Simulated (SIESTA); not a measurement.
Crystal: HoN.

```xyz
2
Lattice="0.0000 2.4350 2.4350 2.4350 0.0000 2.4350 2.4350 2.4350 0.0000" Properties=species:S:1:pos:R:3 pbc="T T T"
Ho    0.0000    0.0000    0.0000
N     2.4350    2.4350    2.4350
```

- Program: SIESTA 5.4.2
- Task: single point
- Functional: PBE
- Potentials or basis: PseudoDojo 0.4 standard with PseudoDojo 3+ lanthanides (4f in the core) (PBE files)
- Basis: DZP (energy shift 0.003 Ry; two zetas on semicore shells)
- Grid cutoff: 800 Ry
- Energy shift: 0.003 Ry
- k mesh: 9 × 9 × 9
- Occupations: fermi-dirac, width 0.05 eV
- Spin: collinear spin, ferromagnetic start
- Starting moments: [4.0, 0.0] μB

On this cell: pressure 0.7 GPa; largest force zero by symmetry; net moment 0.00 μB per cell; band gap on the k mesh none (metal or under the smearing width).

The same run follows on a disturbed copy (atoms moved at random, drawn with an rms of 0.05 Å):

```
Ho N
1.0
     0.00000    2.43500    2.43500
     2.43500    0.00000    2.43500
     2.43500    2.43500    0.00000
Ho N
1 1
Direct
  0.99389 0.00912 0.98734
  0.49238 0.49670 0.50708
```

Question: What does the disturbed cell give?

Answer: The energy (extrapolated to zero smearing) moves by +0.8 meV/atom; pressure 0.8 GPa; largest force 0.068 eV/Å; net moment 0.00 μB per cell; band gap on the k mesh 0.16 eV, indirect (least direct gap 0.58 eV).

Forces in eV/Å, atoms in the order of the input:
```
Ho   0.020  0.053 -0.038
N   -0.022 -0.052  0.038
```

Stress tensor (GPa, compression positive):
```
 0.62 -0.02  0.02
-0.02  0.97  0.04
 0.02  0.04  0.79
```

Caveats: the magnetic or orbital state may not be the lowest; short orbitals over semicore shells can move pressures by several GPa; spin-orbit coupling is left out, which moves the levels of the heavy elements; the 4f electrons are frozen in the core as for a trivalent ion, so they carry no moment and show no levels; the basis of atomic orbitals isn't converged, which shifts pressures, moduli and gaps; an odd mesh through Γ misses points on the zone boundary, where band edges often lie (some runs).

Timing: two timed runs behind this (PBE single point; inputs of 2 atoms) took 2.6 min of wall time each, on one thread of Arm Neoverse V1. Launch command: `siesta HoN.fdf > HoN.out 2>&1`. The hosts were shared with other jobs.
